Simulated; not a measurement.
# Ca2ZnN2: the cell at several levels of theory

One table from this session's results is given with a row withheld; the runs are named, their logs left out.

Program: an electronic-structure code. PAW datasets, plane waves, zero pressure. No spin polarisation and no zero-point or thermal motion.

## Starting point

Space group I4/mmm (No. 139), tetragonal; conventional cell a = 3.583 Å, c = 12.658 Å, 16.26 Å³ an atom. Near Ca stand 5 N at 2.41–2.54 Å; near Zn stand 2 N at 1.84 Å; near N stand 1 Zn at 1.84 Å and 5 Ca at 2.41–2.54 Å.

The structure in full:

```cif
data_structure
_symmetry_space_group_name_H-M 'P 1'
_symmetry_Int_Tables_number 1
_cell_length_a 6.8175
_cell_length_b 6.8175
_cell_length_c 6.8175
_cell_angle_alpha 149.526
_cell_angle_beta 149.526
_cell_angle_gamma 43.638
_cell_volume 81.28
loop_
_atom_site_label
_atom_site_type_symbol
_atom_site_fract_x
_atom_site_fract_y
_atom_site_fract_z
_atom_site_occupancy
Ca1 Ca 0.33600 0.33600 0.00000 1
Ca2 Ca 0.66400 0.66400 0.00000 1
Zn1 Zn 0.00000 0.00000 0.00000 1
N1 N 0.14550 0.14550 0.00000 1
N2 N 0.85450 0.85450 0.00000 1
```

The first run:

The input, input.yaml:

```yaml
crystal:
  lattice:
    - [-1.79175, 1.79175, 6.32915]
    - [1.79175, -1.79175, 6.32915]
    - [1.79175, 1.79175, -6.32915]
  atoms:
    - { symbol: Ca, position: [0.336, 0.336, 0.0] }
    - { symbol: Ca, position: [0.664, 0.664, 0.0] }
    - { symbol: Zn, position: [0.0, 0.0, 0.0] }
    - { symbol: "N", position: [0.1455, 0.1455, 0.0] }
    - { symbol: "N", position: [0.8545, 0.8545, 0.0] }
kpoints:
  mp_grid: { grid: [10, 10, 10] }
hamiltonian:
  xc: pbe
scf:
  occupations: { method: fermi_dirac, width: 0.02 }
relax:
  f_tol: 0.005
  cell: {}
```

Run with:

```sh
dft run input.yaml --threads 2 --pin off --max-ram 29491MiB --backend cpu --events-out ev --progress --plain --runs-dir out
```

Among the steps run: PBE: cell and atoms; Relaxing with r2SCAN; PBEsol: cell and atoms; Relaxing with LDA.

One of the session's tables, all rows but one given; the rest of the session is left out.

| level | a (Å) | c (Å) | volume (Å³/atom) |
| --- | --- | --- | --- |
| PBE | 3.595 | 12.587 | 16.265 |
| r2SCAN | ? | ? | ? |
| PBEsol | 3.545 | 12.432 | 15.624 |
| LDA | 3.500 | 12.293 | 15.061 |

**Question.** Estimate the row for r2SCAN.

As computed: a (Å): 3.571; c (Å): 12.505; volume (Å³/atom): 15.949. In the column «a (Å)» it lies between PBEsol (3.545) and PBE (3.595).

The volume runs from LDA (least) to PBE (most), a spread of 8.0 %, or 2.6 % in length if all axes shared it alike.

Wall times with 5 atoms in the input: PBE relaxation, 31 s; LDA relaxation, 39 s; PBEsol relaxation, 39 s; r2SCAN relaxation, 66 s. They ran on 2 threads of AMD EPYC 7R13 (Zen 3). This isn't a like-for-like benchmark. The hosts were shared with other jobs. The program was a development build.
